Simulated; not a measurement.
## LiPt: eigenvalues along the path

```
Li Pt
1.0
     2.72800    0.00000    0.00000
    -1.36400    2.36252    0.00000
     0.00000    0.00000    4.26826
Li Pt
1 1
Direct
  0.00000 0.00000 0.50000
  0.66667 0.33333 0.00000
```

Atom numbers follow the list: Li1, Pt2.

The cell is COD entry 1523302, as deposited and not checked against the literature; nothing was relaxed. The listed cell was then made from it by scaling, straining or moving an atom.

Spin polarisation is left out, and whether a magnetic state lies lower isn't shown here.

No spin–orbit coupling, which matters for the heavy atoms here.

Method: DFT, PBEsol, all-electron LAPW, scalar-relativistic.

Settings: a Γ-centred 17×17×10 k mesh, Fermi–Dirac smearing of 0.03 eV, basis error target 0.5 meV/atom, no spin polarisation.

Path points, in fractions of the reciprocal vectors: Γ (0.000, 0.000, 0.000), M (0.500, 0.000, 0.000), K (0.333, 0.333, 0.000), A (0.000, 0.000, 0.500), L (0.500, 0.000, 0.500), H (0.333, 0.333, 0.500). Levels in eV from the Fermi level; bands 18 to 25, counted from the lowest band of the run. The gap is zero.

```
# k(1/Å) point b18 b19 b20 b21 b22 b23 b24 b25
0.000 Γ -8.46 -4.85 -3.45 -3.45 -1.01 -1.01 0.01 6.80
0.266 - -8.08 -4.73 -3.65 -3.16 -2.03 -1.09 1.20 6.78
0.532 - -7.09 -4.49 -3.86 -3.19 -2.36 -1.28 2.89 6.68
0.798 - -6.30 -4.30 -4.08 -3.05 -1.51 -1.21 4.63 6.22
1.064 - -6.33 -4.64 -3.75 -1.68 -1.25 -0.08 4.83 6.20
1.330 M -6.43 -4.83 -3.49 -1.75 0.10 0.42 3.64 6.95
1.483 - -6.28 -4.78 -3.47 -1.89 -0.72 1.19 3.66 7.18
1.637 - -5.86 -4.64 -3.39 -2.27 -1.64 1.96 3.70 7.71
1.790 - -5.22 -4.41 -3.29 -2.77 -2.49 2.51 3.71 7.10
1.944 - -4.48 -4.11 -3.27 -3.27 -3.14 2.85 3.54 6.75
2.098 K -3.85 -3.84 -3.81 -3.61 -3.14 3.18 3.19 6.68
2.405 - -4.56 -4.26 -3.75 -3.23 -2.88 2.11 4.69 6.64
2.712 - -5.04 -4.66 -4.16 -3.66 -2.07 0.16 5.80 6.42
3.019 - -6.64 -4.34 -4.18 -3.44 -1.83 -1.46 3.50 6.67
3.326 - -7.95 -4.68 -3.72 -3.05 -2.21 -1.12 1.45 6.78
3.633 Γ -8.46 -4.85 -3.45 -3.45 -1.01 -1.01 0.01 6.80
3.780 - -8.44 -4.80 -3.44 -3.44 -1.02 -1.02 -0.25 7.17
3.927 - -8.39 -4.63 -3.44 -3.44 -1.03 -1.03 -0.89 8.12
4.075 - -8.33 -4.35 -3.44 -3.44 -1.67 -1.05 -1.05 9.39
4.222 - -8.28 -3.96 -3.43 -3.43 -2.41 -1.06 -1.06 10.73
4.369 A -8.26 -3.67 -3.43 -3.43 -2.82 -1.06 -1.06 11.49
4.635 - -7.86 -3.65 -3.54 -3.15 -3.15 -1.15 -0.81 11.77
4.901 - -6.83 -3.96 -3.81 -3.20 -2.35 -1.36 -0.32 11.86
5.167 - -6.14 -4.43 -3.24 -2.72 -1.60 -1.20 0.23 10.15
5.433 - -6.27 -4.86 -2.35 -1.79 -0.95 -0.08 0.73 7.70
5.699 L -6.38 -5.01 -2.18 -1.87 0.42 0.78 0.95 5.56
5.852 - -6.24 -4.96 -2.17 -2.03 -0.51 1.10 1.79 5.51
6.006 - -5.82 -4.83 -2.45 -2.13 -1.51 1.48 3.00 5.38
6.159 - -5.18 -4.61 -2.95 -2.41 -2.08 1.95 4.24 5.21
6.313 - -4.45 -4.32 -3.44 -3.16 -2.04 2.38 5.04 5.53
6.467 H -4.09 -3.90 -3.75 -3.68 -2.03 2.59 5.05 5.60
6.774 - -4.55 -4.48 -3.51 -3.05 -2.13 1.90 3.17 6.70
7.081 - -4.76 -4.56 -4.46 -2.55 -2.22 0.34 0.83 9.04
7.388 - -6.33 -4.27 -3.97 -3.09 -1.81 -1.56 -0.06 11.72
7.695 - -7.73 -3.71 -3.51 -3.24 -3.04 -1.18 -0.73 11.85
8.002 A -8.26 -3.67 -3.43 -3.43 -2.82 -1.06 -1.06 11.49
```

Time and hardware: the run behind this (2 atoms in its input) took 39 s on one thread of Intel Xeon 6975P-C (Granite Rapids), with a peak memory of 0.68 GiB. Command: `dft run input.yaml --threads 1 --pin off --max-ram 3072MiB --backend cpu --events-out ev --progress --plain --runs-dir out`. The host was shared, and the program was a development build.
